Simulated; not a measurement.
# AlCr2 (I4/mmm): which magnetic order lies lowest, part 2 of 2

Aim: at the geometry relaxed with parallel moments, start AlCr2 (I4/mmm) in several magnetic orders and compare their energies.

DFT PBE, scalar-relativistic, plane waves, PAW. The steps go on from the part before.

## (8) Antiferromagnetic, propagation vector (1/2, 1/2, 0)

The input, input.yaml:

```yaml
crystal:
  lattice:
    - [1.477427892, -1.477427892, -4.3256003]
    - [1.477427892, -1.477427892, 4.3256003]
    - [-2.9548557841, -2.9548557841, 0.0]
  atoms:
    - { symbol: Al, position: [0.0, 0.0, 0.0] }
    - { symbol: Cr, position: [-0.3155462416, 0.3155462416, 0.0], spin: 2.0 }
    - { symbol: Cr, position: [-0.6844537584, 0.6844537584, 0.0], spin: -2.0 }
    - { symbol: Al, position: [0.5, 0.5, 0.5] }
    - { symbol: Cr, position: [0.1844537584, 0.8155462416, 0.5], spin: -2.0 }
    - { symbol: Cr, position: [-0.1844537584, 1.1844537584, 0.5], spin: 2.0 }
basis:
  ecutwfc: 420
  ecutrho_ratio: 4
kpoints:
  mp_grid: { grid: [8, 8, 8] }
hamiltonian:
  xc: pbe
scf:
  occupations: { method: gaussian, width: 0.05 }
  lower_state_search: "off"
output:
  forces: true
  stress: true
  eigenvalues: true
  populations: true
magnetization:
  spin_polarized: true
```

Launch:

```console
dft run input.yaml --threads 2 --pin off --max-ram 5120MiB --backend cpu --events-out ev --progress --plain --runs-dir out
```

Standard output, cut to the lines that bear on the results:

```text
Warning: RAYON_NUM_THREADS=2 ignored (pool sized by the plan → 2); use --threads N
[...]
Pseudopotentials: kind: paw
Pseudopotential: Al, paw, valence charge 3, recommended cutoff 420 eV (normal), Al.paw
Pseudopotential: Cr, paw, valence charge 14, recommended cutoff 420 eV (normal), Cr.paw
Functional definition: PBE
[...]
Crystal: 6 atoms, lattice volume = 75.535 Å³
Basis set: ecut = 420 eV, 1469 PW (Γ), exchange–correlation on 72×72×60 points (8 copies of the dense FFT grid, shifted against one another)
Bands: 42, of which v1, the nominal top of the filled ones, is band 31 counted from 1 (30 counted from 0)
Symmetry: 8 space group operations
Space group: Cmcm (ITA 63), of the structure as read, at distance tolerance 4.2e-5 Å
Magnetic group: BNS 63.468 (UNI 566), of the structure as read, at distance tolerance 4.2e-5 Å
k-points: 105 of 512
[...]
Starting moments: Σ|m| = 8 μB on 4 of 6 sites
Starting magnetic order: antiferromagnet; a translation exchanges its spin sublattices: spin-degenerate at every k-point
[...]
WARN: the starting moments were not kept: the SCF closed with an absolute magnetisation of 2.4e-5 μB, where they sum to 8 μB in size (4 sites). That is at most 0.1 of that sum. Measured as dr2_m measures the in/out step, that magnetisation stands 1.1e-10 eV from none, at or under the [...]
Free energy (F): -14586.696159 eV
[...]
E sigma→0 (E₀):  -14586.691518 eV
Entropy (-TS):   -0.009281 eV (-1.547 meV/atom)
Fermi energy:    15.098812 eV
[...]
--- Forces (eV/Å), atoms counted from 1 ---
  atom   1  Al     0.00000000    -0.00000000    -0.00000000
  atom   2  Cr    -0.00000000    -0.00000000     0.01770182
  atom   3  Cr     0.00000000    -0.00000000    -0.01770182
  atom   4  Al     0.00000000     0.00000000     0.00000000
  atom   5  Cr    -0.00000000     0.00000000     0.01770182
  atom   6  Cr     0.00000000     0.00000000    -0.01770182
[...]
--- Stress (GPa, compression-positive) ---
        0.005550      -0.054152       0.000000
       -0.054152       0.005550       0.000000
        0.000000       0.000000      -0.021973
  P = ⅓ Tr σ = -0.0036 GPa (-0.036 kbar)
--- Band table (eV; the first three rows and the last of 210) ---
[...]
--- Löwdin populations: 6 sites ---
  site symbol       q [e]    m [muB]
     0     Al      3.2049     0.0000
     1     Cr     13.8150     0.0000
     2     Cr     13.8150    -0.0000
     3     Al      3.2049     0.0000
     4     Cr     13.8150    -0.0000
     5     Cr     13.8150     0.0000
  spilling = 0.005328 (of n_electrons = 62.000000)
```

Run time: 8.4 s. Hardware: 2 threads of AMD EPYC 9R45 (Zen 5), shared host; peak memory 0.73 GiB.

This gives: volume 12.589 Å³/atom, pressure 0.00 GPa, metallic, no moment left.

In this order, neighbours among magnetic atoms: 2 of 4 parallel, 0 of 5 parallel (shell by shell, nearest first).

## (9) No spin polarisation

The input, input.yaml:

```yaml
crystal:
  lattice:
    - [-1.477427892, 1.477427892, 4.3256003]
    - [1.477427892, -1.477427892, 4.3256003]
    - [1.477427892, 1.477427892, -4.3256003]
  atoms:
    - { symbol: Al, position: [0.0, 0.0, 0.0] }
    - { symbol: Cr, position: [0.3155462416, 0.3155462416, 0.0] }
    - { symbol: Cr, position: [0.6844537584, 0.6844537584, 0.0] }
basis:
  ecutwfc: 420
  ecutrho_ratio: 4
kpoints:
  mp_grid: { grid: [18, 18, 18] }
hamiltonian:
  xc: pbe
scf:
  occupations: { method: gaussian, width: 0.05 }
output:
  forces: true
  stress: true
  eigenvalues: true
```

Launch:

```console
dft run input.yaml --threads 2 --pin off --max-ram 5120MiB --backend cpu --events-out ev --progress --plain --runs-dir out
```

Standard output, cut to the lines that bear on the results:

```text
Warning: RAYON_NUM_THREADS=2 ignored (pool sized by the plan → 2); use --threads N
[...]
[... 4 set-up lines as earlier in the session ...]
[...]
Crystal: 3 atoms, lattice volume = 37.768 Å³
Basis set: ecut = 420 eV, 715 PW (Γ), FFT grids on a1+a3, a2+a3, a3, exchange–correlation on 40×40×72 points (8 copies of the dense FFT grid, shifted against one another)
Bands: 20, of which v1, the nominal top of the filled ones, is band 16 counted from 1 (15 counted from 0)
[... 1 set-up line as earlier in the session ...]
Space group: I4/mmm (ITA 139), of the structure as read, at distance tolerance 3.4e-5 Å
k-points: 480 of 5832
[...]
SCF converged after 6 iterations
Free energy (F): -7293.347604 eV
[...]
E sigma→0 (E₀):  -7293.345542 eV
Entropy (-TS):   -0.004123 eV (-1.374 meV/atom)
Fermi energy:    15.099150 eV
[...]
--- Forces (eV/Å), atoms counted from 1 ---
  atom   1  Al     0.00000000    -0.00000000     0.00000000
  atom   2  Cr     0.00000000     0.00000000     0.00138835
  atom   3  Cr    -0.00000000     0.00000000    -0.00138835
[...]
--- Stress (GPa, compression-positive) ---
        0.010589      -0.000000      -0.000000
       -0.000000       0.010589      -0.000000
       -0.000000      -0.000000      -0.023417
  P = ⅓ Tr σ = -0.0007 GPa (-0.007 kbar)
--- Band table (eV; the first three rows and the last of 480) ---
  k-point 0: bands = ["-56.3610", "-56.0942", "-27.8182", "-27.8182", "-27.7294", "-27.4749", "-27.2854", "-27.2854", "5.6266", "11.1899", "11.8577", "12.8629", "14.4103", "15.0566", "15.0566", "15.2405", "15.2405", "15.4004", "17.3897", "17.4502"]
[...]
```

Wall time 3.3 s (2 threads of AMD EPYC 9R45 (Zen 5), shared host); peak memory 0.64 GiB.

This gives: volume 12.589 Å³/atom, pressure 0.00 GPa, no gap.

## (10) The orders side by side

Orders of one name are numbered as they were run above.

```tsv
order	above the lowest (meV/atom)	largest moment (μB)	pressure (GPa)	gap on the mesh (eV)	order kept
ferromagnetic	13.7	0.00	0.0	0.00	no
antiferromagnetic, in the cell as typed	13.7	0.00	0.0	0.00	no
antiferromagnetic, propagation vector (1, 1, 1) (1)	0.0	0.98	2.9	0.00	yes
antiferromagnetic, propagation vector (1, 1, 1) (2)	13.7	0.00	0.0	0.00	no
antiferromagnetic, propagation vector (1/2, 1/2, 0) (1)	13.7	0.00	0.0	0.00	no
antiferromagnetic, propagation vector (1/2, 1/2, 0) (2)	13.7	0.00	0.0	0.00	no
no spin polarisation	13.7	0.00	0.0	0.00	yes
```

The first row is the run of the earlier session that started with parallel moments (-2431.1152 eV/atom). A larger cell is measured against the parallel state in that same cell where that was run, so that mesh errors cancel.

The work goes on in this order: antiferromagnetic, propagation vector (1, 1, 1) (1), the lowest.

## (11) Seeking zero pressure in the chosen order

The input, input.yaml:

```yaml
crystal:
  lattice:
    - [2.9548557841, 0.0, 0.0]
    - [0.0, 2.9548557841, 0.0]
    - [0.0, 0.0, 8.6512005999]
  atoms:
    - { symbol: Al, position: [0.0, 0.0, 0.0] }
    - { symbol: Cr, position: [0.0, 0.0, 0.3155462416], spin: 1.08 }
    - { symbol: Cr, position: [0.0, 0.0, 0.6844537584], spin: 1.08 }
    - { symbol: Al, position: [0.5, 0.5, 0.5] }
    - { symbol: Cr, position: [0.5, 0.5, 0.8155462416], spin: -1.08 }
    - { symbol: Cr, position: [0.5, 0.5, 1.1844537584], spin: -1.08 }
basis:
  ecutwfc: 420
  ecutrho_ratio: 4
kpoints:
  mp_grid: { grid: [14, 14, 6] }
hamiltonian:
  xc: pbe
scf:
  occupations: { method: gaussian, width: 0.05 }
  lower_state_search: "off"
output:
  forces: true
  stress: true
  eigenvalues: true
  populations: true
magnetization:
  spin_polarized: true
relax:
  f_tol: 0.01
  max_steps: 30
  cell: { stress_tol: 0.05 }
checkpoint:
  read: start.run
  write: ck
  compress: false
  write_wavefunctions: false
  write_every: 100000
```

The run starts from a saved state of the same cell, the folder start.run.

Launch:

```console
dft run input.yaml --threads 2 --pin off --max-ram 5120MiB --backend cpu --events-out ev --progress --plain --runs-dir out
```

Standard output:

```text
Warning: checkpoint.read: spin seed differs: saved 5ce953b44a51…, current 97adf6b8c995…; the loaded state replaces the seed-built initial guess (but the starting_ns of a DFT+U solve that opens without the state's occupation matrices), so the run may converge into the producing seed's basin, or, where the symmetry group that follows from this deck's starting moments and starting_ns does not hold the saved magnetisation, lose that magnetisation at its first build. Where atoms have moved since the state was saved, this difference can also decide whether moments are moved with them. A self-consistent run of this deck without the state starts from its starting moments and, under a DFT+U term, its starting_ns
Warning: RAYON_NUM_THREADS=2 ignored (pool sized by the plan → 2); use --threads N
Engine: dft, x86_64-unknown-linux-gnu
[... 4 set-up lines as earlier in the session ...]
  parameter kappa = 0.804
  parameter beta = 0.06672455060314922
  exchange = pbe_x(kappa = kappa, mu = beta*pi^2/3)
  correlation = pbe_c(beta = beta)
Crystal: 6 atoms, lattice volume = 75.535 Å³
Basis set: ecut = 420 eV, 1433 PW (Γ), exchange–correlation on 40×40×120 points (8 copies of the dense FFT grid, shifted against one another)
Bands: 40, of which v1, the nominal top of the filled ones, is band 31 counted from 1 (30 counted from 0)
[... 2 set-up lines as earlier in the session ...]
Magnetic group: BNS 123.350 (UNI 1010), of the structure as read, at distance tolerance 4.2e-5 Å
k-points: 144 of 1176
Non-local potential: Al, projectors of the file, l = 0: 2, l = 1: 2, l = 2: 1
Non-local potential: Cr, projectors of the file, l = 0: 3, l = 1: 2, l = 2: 3, l = 3: 1
PAW form: soft (Blöchl's): semilocal exchange-correlation on the pseudo side does not see the compensation charge
PAW one-centre angular grid: Al, 110 points (default); XC on 64 Gauss nodes
PAW one-centre angular grid: Cr, 590 points (default); XC on 64 Gauss nodes
Initial density: read from a saved state, or passed on in memory by an earlier SCF of this step, an earlier step, the calling program or the single point that the run made first
Stability of the state it starts from, as read at its close in the collinear treatment: not read negative (Ritz values of 1 − χ₀K, real part plus size of imaginary part, from 0.23 to 0.23, by its mixing steps under the symmetry group of the SCF that read it); its run was given moments
Starting moments: Σ|m| = 4.32 μB on 4 of 6 sites; this step starts from the density that it was given
Initial wavefunctions: pseudopotential atomic-orbital guess
Functional: x = pbe(κ = 0.804, μ = 0.2195149727645171), c = pbe(β = 0.06672455060314922)
the translation (0.5, 0.5, 0.5) carries every atom to within crystal.symmetry.tolerance of an atom of its element with the starting moment reversed, but both spin channels are solved: the run starts from a saved state that isn't shown to keep it, or this solve from the single point that its walk made first
iter 1 solved again at ethr=6.86e-7 eV; its pass at ethr=3.10e-3 eV (dr2=4.25e-4 eV) is discarded
SCF iter   1: F=—  HF=-14586.771074 eV  |F-HF|=—  |Δ(HF+E_count)|=         —  Δρ=5.02e-4 (↑5.02e-4 ↓5.02e-4)  dr2=1.82e-4  dr2_m=1.28e-4  M=-0.000 μB ∫|m|=4.493 μB  β_m=0.30  ethr=6.86e-7  ⟨swp⟩=2.8  Hψ=61967  notcnv=0
preconditioner: auto → Kerker (q_TF=auto, 2.640 Å⁻¹)  [metal: Δε(μ)=0.024 eV  Ē_g=4.206 eV  σ=0.050 eV  W_gap=0.27  n_scr=26 (ndim 8)  ℏωp=23.4 eV  f_vac=0.000  D(μ)=2.89/eV (n_scr^D=26)]
spin=Collinear: Kerker preconditioning applied to the charge; magnetization (m = ρ↑ − ρ↓) channel mixes plain (no charge-response kernel on spin).
SCF iter   2: F=—  HF=-14586.771079 eV  |F-HF|=—  |Δ(HF+E_count)|=   5.47e-6  Δρ=4.47e-4 (↑4.47e-4 ↓4.47e-4)  dr2=3.84e-5  dr2_m=1.26e-4  M=-0.000 μB ∫|m|=4.486 μB  β_m=0.65  ethr=2.93e-7  ⟨swp⟩=2.0  Hψ=14375  notcnv=0
SCF iter   3: F=—  HF=-14586.771149 eV  |F-HF|=—  |Δ(HF+E_count)|=   6.94e-5  Δρ=3.39e-4 (↑3.39e-4 ↓3.39e-4)  dr2=2.32e-5  dr2_m=7.47e-5  M=-0.000 μB ∫|m|=4.468 μB  β_m=0.33  ethr=6.19e-8  ⟨swp⟩=2.3  Hψ=18081  notcnv=0
SCF iter   4: F=—  HF=-14586.771190 eV  |F-HF|=—  |Δ(HF+E_count)|=   4.16e-5  Δρ=2.74e-4 (↑2.74e-4 ↓2.72e-4)  dr2=3.19e-6  dr2_m=5.06e-5  M=0.000 μB ∫|m|=4.449 μB  β_m=0.38  ethr=3.75e-8  ⟨swp⟩=2.0  Hψ=16092  notcnv=0
SCF iter   5: F=—  HF=-14586.771232 eV  |F-HF|=—  |Δ(HF+E_count)|=   4.14e-5  Δρ=1.57e-4 (↑1.34e-4 ↓1.57e-4)  dr2=9.09e-7  dr2_m=1.45e-5  M=-0.000 μB ∫|m|=4.422 μB  β_m=0.73  ethr=5.14e-9  ⟨swp⟩=2.3  Hψ=20432  notcnv=0
SCF iter   6: F=—  HF=-14586.771255 eV  |F-HF|=—  |Δ(HF+E_count)|=   2.31e-5  Δρ=1.78e-4 (↑1.78e-4 ↓1.71e-4)  dr2=1.46e-4  dr2_m=4.88e-7  M=0.002 μB ∫|m|=4.391 μB  β_m=0.47  ethr=1.47e-9  ⟨swp⟩=3.0  Hψ=23897  notcnv=0  recentre
SCF iter   7: F=—  HF=-14586.771250 eV  |F-HF|=—  |Δ(HF+E_count)|=   5.06e-6  Δρ=2.18e-5 (↑2.04e-5 ↓2.18e-5)  dr2=5.54e-7  dr2_m=1.62e-7  M=-0.000 μB ∫|m|=4.390 μB  β_m=0.73  ethr=1.47e-9  ⟨swp⟩=2.0  Hψ=20033  notcnv=0
SCF iter   8: F=—  HF=-14586.771250 eV  |F-HF|=—  |Δ(HF+E_count)|=   4.29e-7  Δρ=7.96e-6 (↑7.96e-6 ↓7.70e-6)  dr2=1.03e-7  dr2_m=1.48e-8  M=-0.000 μB ∫|m|=4.390 μB  β_m=0.84  ethr=8.94e-10  ⟨swp⟩=2.1  Hψ=15776  notcnv=0
SCF iter   9: F=-14586.771250 eV  HF=-14586.771250 eV  |F-HF|=3.89e-9  |Δ(HF+E_count)|=   1.36e-8  Δρ=1.85e-6 (↑1.85e-6 ↓1.84e-6)  dr2=7.96e-9  dr2_m=3.17e-10  M=0.000 μB ∫|m|=4.390 μB  ethr=1.61e-10  ⟨swp⟩=3.1  Hψ=30864  notcnv=0
SCF 1 converged in 9 iterations: F = -14586.771250 eV  dr2 = 7.96e-9
relax step   1: F+E_penalty+E_count = -14586.77125029 eV  Δ(F+E_penalty+E_count) = +0.000e0 eV  max|allowed force component| = 5.353e-1 eV/Å  Δτ_max = 0.0000 Å  P = +2.717 GPa  Ω = 75.535 Å³  (9 SCF iters, dr2 threshold 1.00e-7 eV, accepted)
[... 20 lines left out ...]
relax step   2: F+E_penalty+E_count = -14586.80183114 eV  Δ(F+E_penalty+E_count) = -3.058e-2 eV  max|allowed force component| = 2.382e-1 eV/Å  Δτ_max = 0.0150 Å  P = +1.638 GPa  Ω = 76.007 Å³  energy of the carried Pulay correction = -2.384e-4 eV  (9 SCF iters, dr2 threshold 6.00e-7 eV, accepted)
[... 16 lines left out ...]
relax step   3: F+E_penalty+E_count = -14586.81177841 eV  Δ(F+E_penalty+E_count) = -9.947e-3 eV  max|allowed force component| = 2.069e-2 eV/Å  Δτ_max = 0.0132 Å  P = -0.226 GPa  Ω = 76.819 Å³  energy of the carried Pulay correction = -6.457e-4 eV  (9 SCF iters, dr2 threshold 6.00e-7 eV, accepted)
[... 13 lines left out ...]
relax step   4: F+E_penalty+E_count = -14586.81215905 eV  Δ(F+E_penalty+E_count) = -3.806e-4 eV  max|allowed force component| = 4.574e-3 eV/Å  Δτ_max = 0.0013 Å  P = +0.012 GPa  Ω = 76.713 Å³  energy of the carried Pulay correction = -5.928e-4 eV  (7 SCF iters, dr2 threshold 3.58e-7 eV, accepted)
[... 16 lines left out ...]
relax step   5: F+E_penalty+E_count = -14586.81275962 eV  Δ(F+E_penalty+E_count) = -6.006e-4 eV  max|allowed force component| = 4.971e-3 eV/Å  Δτ_max = 0.0000 Å  P = +0.018 GPa  Ω = 76.713 Å³  stress off target by 2.54e-2 GPa  SCF on the basis re-selected at this cell (its energy is not comparable with the rows above)  (10 SCF iters)
basis re-selected at this cell: Δ(F+E_penalty+E_count) = -6.006e-4 eV, ΔP = +0.006 GPa vs the last step (what re-selecting the basis moved, of the pressure what is left beyond the Pulay correction that the steps carried, after the strain that the cell walked since its last selection, with what the two solves' SCF thresholds leave and, on support functions, any second-order correction that the steps lacked; it is no measure of the basis error at this ecutwfc). This SCF's stress stands 2.54e-2 GPa from its target on what of the cell is left free (relax.cell.stress_tol is 5.00e-2 GPa) and its largest allowed force component is 4.97e-3 eV/Å (relax.f_tol is 1.00e-2 eV/Å): within both
SCF converged after 10 iterations
Magnetization: 0.0000 μB (31.0000 up, 31.0000 down)
Absolute magnetization: 5.3953 μB (∫|ρ↑−ρ↓|, with the PAW one-centre terms)
Spin contamination: 1.5405 ħ² per cell (⟨S²⟩ above its minimum at these occupations)
Per-site moments (μB) at R_I (Å): [(0.026554865398837186, 1.083028224468336), (1.1822482076953993, 0.9977196819979466), (1.182248207695399, 0.9977196819979461), (-0.026554873825831514, 1.083028249151873), (-1.1822481816453152, 0.9977196819979461), (-1.1822481816453156, 0.9977196819979466)]
Free energy (F): -14586.812760 eV
Harris-Foulkes:  -14586.812760 eV  (|F-HF|=7.28e-12)
Internal energy: -14586.811532 eV  (E = F + TS)
E sigma→0 (E₀):  -14586.812146 eV
Entropy (-TS):   -0.001228 eV (-0.205 meV/atom)
Fermi energy:    15.010645 eV
--- Per-component energies (eV) ---
  E_band       = -753.016695
  E_kinetic    = 1424.559134
  E_local      = -6814.980012  (includes V_loc(G=0)·N_el)
  E_nonlocal   = 339.882026
  E_hartree    = 3021.729021
  E_xc         = -640.846990
  E_vxc        = -774.072836  (∫ρ·V_xc dr)
  E_paw        = -5719.195047  (= ΣΔE_a)
  E_vpaw       = -971.864635  (= ΣTr[D̂ρ^β])
  E_aug_tail   = 0.001661  (compensation charges beyond the density's cutoff)
  E_ewald      = -6197.961325
  E_smearing   = -0.001228  (= −TS)
  E_closure    = 0.000000  (closes the sum)
  Σ components = -14586.812760   (vs F -14586.812760, Δ=0.00e0)
--- Forces (eV/Å), atoms counted from 1 ---
  atom   1  Al    -0.00000000     0.00000000     0.00000000
  atom   2  Cr    -0.00000000    -0.00000000    -0.00497082
  atom   3  Cr     0.00000000     0.00000000     0.00497082
  atom   4  Al     0.00000000     0.00000000     0.00000000
  atom   5  Cr    -0.00000000    -0.00000000    -0.00497075
  atom   6  Cr     0.00000000     0.00000000     0.00497075
  max |Σ_I F_I| component: 8.67e-19 eV/Å
--- Stress (GPa, compression-positive) ---
        0.025403      -0.000000       0.000000
        0.000000       0.025403       0.000000
        0.000000       0.000000       0.002266
  P = ⅓ Tr σ = 0.0177 GPa (0.177 kbar)
--- Band table (eV; the first three rows and the last of 288) ---
  k-point 0 ↑: bands = ["-57.1067", "-57.1043", "-55.8078", "-55.8052", "-28.4885", "-28.4559", "-28.4539", "-28.4539", "-28.4514", "-28.4514", "-27.1743", "-27.1390", "-27.1315", "-27.1315", "-27.1288", "-27.1288", "5.4328", "6.8259", "8.5172", "10.9737", "11.5229", "11.7552", "12.2654", "12.8256", "14.0768", "14.0768", "14.1614", "14.2068", "14.4880", "14.4880", "15.0480", "15.3512", "15.3512", "15.5290", "16.0556", "16.0556", "16.1196", "17.0814", "17.1512", "17.5109"]
[... 3 lines left out ...]
--- Relaxed structure (4 steps of the walk, 4 accepted, 1 SCFs on fresh bases) ---
  F+E_penalty+E_count = -14586.81275962 eV   max|allowed force component| = 4.971e-3 eV/Å   (the final SCF, on the basis selected at the relaxed cell)
  cell:  # Å, volume = 76.7132 Å³
    - [2.9826244238107824, -1.009690766491459e-34, 1.1948007403482263e-33]
    - [1.8510997385676746e-34, 2.9826244238107824, 1.3462543553219453e-34]
    - [2.7098167116892085e-33, 3.941551580638849e-34, 8.62329439911305]
  atoms:
    - { symbol: Al, position: [-9.664904902645099e-34, 3.819051281154524e-36, -9.608165432920702e-20] }
    - { symbol: Cr, position: [5.462038967734544e-34, 1.4003188030899812e-36, 0.3186585727438579] }
    - { symbol: Cr, position: [4.698228711503639e-34, 1.4003188030899759e-36, 0.6813414272561423] }
    - { symbol: Al, position: [0.5, 0.5, 0.5000000000000001] }
    - { symbol: Cr, position: [0.5, 0.5, 0.8186585843946599] }
    - { symbol: Cr, position: [0.5, 0.5, 1.1813414156053401] }
--- Löwdin populations: 6 sites ---
  site symbol       q [e]    m [muB]
     0     Al      3.2439     0.0837
     1     Cr     13.7910     1.3837
     2     Cr     13.7910     1.3837
     3     Al      3.2439    -0.0837
     4     Cr     13.7910    -1.3837
     5     Cr     13.7910    -1.3837
  spilling = 0.005616 (of n_electrons = 62.000000)
```

Run time: 43 s. Hardware: 2 threads of AMD EPYC 9R45 (Zen 5), shared host; peak memory 0.93 GiB.

How the relaxation went:

```tsv
step	energy from step 1 (meV/atom)	largest force component (eV/Å)	pressure (GPa)	volume (Å³/atom)
1	0.0	0.535	2.72	12.589
2	-5.1	0.238	1.64	12.668
3	-6.8	0.021	-0.23	12.803
4	-6.8	0.005	0.01	12.786
5	-6.9	0.005	0.02	12.786
```

Step 1 is the start. Step 5 repeats the geometry before it on a plane-wave basis chosen anew for the final cell, which shifts the energy by -0.1 meV/atom. The run keeps the 16 symmetry operations that it found, so it can't reach a distortion that breaks them.

Result: volume 12.786 Å³/atom, pressure 0.02 GPa, no gap, moments in the atoms' spheres Cr 1.18, -1.18 μB.

## (12) What came out

This closing draws on all 2 parts.

```
                  quantity                                                value
              orders tried                                                    7
                    lowest  antiferromagnetic, propagation vector (1, 1, 1) (1)
      largest moment there                                              0.98 μB
             next above it                  no spin polarisation, 13.7 meV/atom
volume in the chosen order                            12.79 Å³/atom at 0.02 GPa
```

What this shows: Of the orders that kept their pattern, the lowest is: antiferromagnetic, propagation vector (1, 1, 1) (1). The next lies 13.7 meV/atom higher. Where the order wasn't kept, moments died or turned during the run, so that row belongs to another state than the one started. Under stress at this geometry, and so lower once relaxed: antiferromagnetic, propagation vector (1, 1, 1) (1) (2.9 GPa). Only these orders were tried, at zero temperature; the one found in experiment may not be among them. A run loses the moments it was seeded with; other starts can end magnetic.
